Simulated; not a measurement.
# How far is PAW off for Hf$_{2}$Au?

```
Hf Au
1.0
    -1.60461    1.60461    5.76390
     1.60461   -1.60461    5.76390
     1.60461    1.60461   -5.76390
Hf Au
2 1
Direct
  0.34000 0.34000 0.00000
  0.66000 0.66000 0.00000
  0.00000 0.00000 0.00000
```

Atoms are numbered in the order listed.

The cell is COD entry 1510176, as deposited and not checked against the literature; nothing was relaxed. The listed cell was then made from it by scaling, straining or moving an atom.

Spin polarisation is left out, and whether a magnetic state lies lower isn't shown here.

No spin–orbit coupling, which matters for the heavy atoms here.

Levels of theory: DFT, PBEsol, PAW with the program's default frozen-core files, scalar-relativistic; DFT, PBEsol, all-electron LAPW, scalar-relativistic.

For PAW: a Γ-centred 14×14×14 k mesh, Fermi–Dirac smearing of 0.05 eV, cutoff 420 eV, no spin polarisation; the PAW files were made with PBE, and the program remakes their frozen cores for this functional. LAPW targets a basis error of 0.5 meV/atom. The runs share mesh, smearing and spin set-up. Plane-wave (PAW) pressures include the program's estimate of the Pulay term.

Stress and pressure are positive in compression.

The change that made this cell: volume scaled by 0.98.

PAW results:

```tsv
quantity	PAW
pressure (GPa)	0.42
stress xx (GPa)	0.46
stress zz (GPa)	0.34
force on Hf1, z (eV/Å)	-0.412
```

(1) What does LAPW (all electrons) give for the same quantities?

Results:

(1) 
```tsv
quantity	LAPW
pressure (GPa)	0.43
stress xx (GPa)	0.47
stress zz (GPa)	0.36
force on Hf1, z (eV/Å)	-0.410
```

Timing: of two timed runs behind this (inputs of 3 atoms), the shorter took 30 s of wall time and the longer 7.2 min, on one thread of Arm Neoverse V2. Launch command: `dft run input.yaml --threads 1 --pin off --max-ram 4096MiB --backend cpu --events-out ev --progress --plain --runs-dir out`. The hosts were shared, and the program was a development build.
